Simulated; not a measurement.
CsI: strain energy, fitted

CsI, Fm-3m, a = 7.638 Å. This isn't the usual stable structure of the compound. The program: PBEsol, PAW, 420 eV, Γ-centred 4×4×4 mesh on 4 atoms, Gaussian smearing 0.02 eV; no spin polarisation. Series: shear of c along a, cell held, atoms fixed by symmetry; x is the strain in per cent (engineering shear). The axes a, b, c are those of the computed cell (5.401, 5.401, 7.638 Å), along [1 1 0], [-1 1 0], [0 0 1] of the cell named above. y is the free energy over the unstrained cell, V0 = 55.690 Å³/atom. Symmetry makes y even in x.

| x (%) | y (meV/atom) |
| --- | --- |
| 0.0 | 0.00 |
| 1.0 | 0.04 |
| 2.0 | 0.15 |
| 3.0 | 0.33 |
| 4.0 | 0.59 |
| 6.0 | ? |

**Question.** Fit y = c2 x² + c4 x⁴ to the other rows, turn c2 into a modulus, and predict the missing energy.

**Answer.** Least squares on the rows shown. y = 0.03703 x² − 1.185×10⁻⁵ x⁴. In eV per unit strain² c2 is 0.3703; this is the shear stiffness (E = ½ C V0 γ²): 2 × 0.3703 × 160.2 / (55.690) = 2.1 GPa. Energies this small carry numerical noise of a few hundredths of a meV. With a term in x⁶ added, the coefficient of x² becomes 0.03917, 6 % more, which shows how far this figure hangs on the form. At x = 6.0 the fit asked for gives 1.32 meV/atom. The run gave 1.34 meV/atom, so the fit is 0.02 meV/atom too low, a small miss on the scale of the series. The form still works here, 50 % of the fitted range beyond its end.

Timing: 12 of the runs behind this (inputs of 4 atoms) took 5.9 to 68 s of wall time each (median 19 s), on one thread (processor not recorded). The program was a development build.
